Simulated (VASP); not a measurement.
Wanted: the native input for a VASP 6.6.1 run.

* Task: single point
* Functional: PBE
* Potentials or basis: VASP PAW PBE potentials, release 64 (Rb_sv, H)
* Cutoff: 520 eV
* k mesh: 8 × 8 × 8
* Occupations: fermi-dirac, width 0.05 eV
* Spin: no spin polarisation
* Further INCAR settings: ALGO = Normal; EDIFF = 1e-07; NBANDS = 12

The structure of RbH lies in POSCAR:

```
RbH
1.0
    0.0000000000      3.0185000000      3.0185000000
    3.0185000000      0.0000000000      3.0185000000
    3.0185000000      3.0185000000      0.0000000000
Rb H
1 1
Direct
    0.0000000000      0.0000000000      0.0000000000
    0.5000000000      0.5000000000      0.5000000000
```

These files were run (other wordings do the same):

INCAR

```
SYSTEM = RbH
PREC = Accurate
ENCUT = 520
EDIFF = 1E-7
ISMEAR = -1
SIGMA = 0.05
LREAL = .FALSE.
LASPH = .TRUE.
NELM = 60
ALGO = Normal
ISIF = 2
LWAVE = .FALSE.
LCHARG = .TRUE.
GGA = PE
LELF = .TRUE.
LVHAR = .TRUE.
NBANDS = 12
```

KPOINTS

```
regular mesh
0
G
  8 8 8
  0 0 0
```

Potentials or basis: VASP PAW PBE potentials, release 64 (Rb_sv, H).

Run with:

```bash
$ cat potpaw_PBE.64/Rb_sv/POTCAR potpaw_PBE.64/H/POTCAR > POTCAR
$ mpirun -np 1 vasp_std > vasp.out
```

Results of the run:

| Item | Value |
| --- | --- |
| Pressure | 0.1 GPa |
| Band gap on the k mesh | 2.92 eV, direct |

Wall time 16 s on 1 thread of Intel(R) Xeon(R) Platinum 8488C (Sapphire Rapids), on a shared host, peak memory 0.17 GiB.
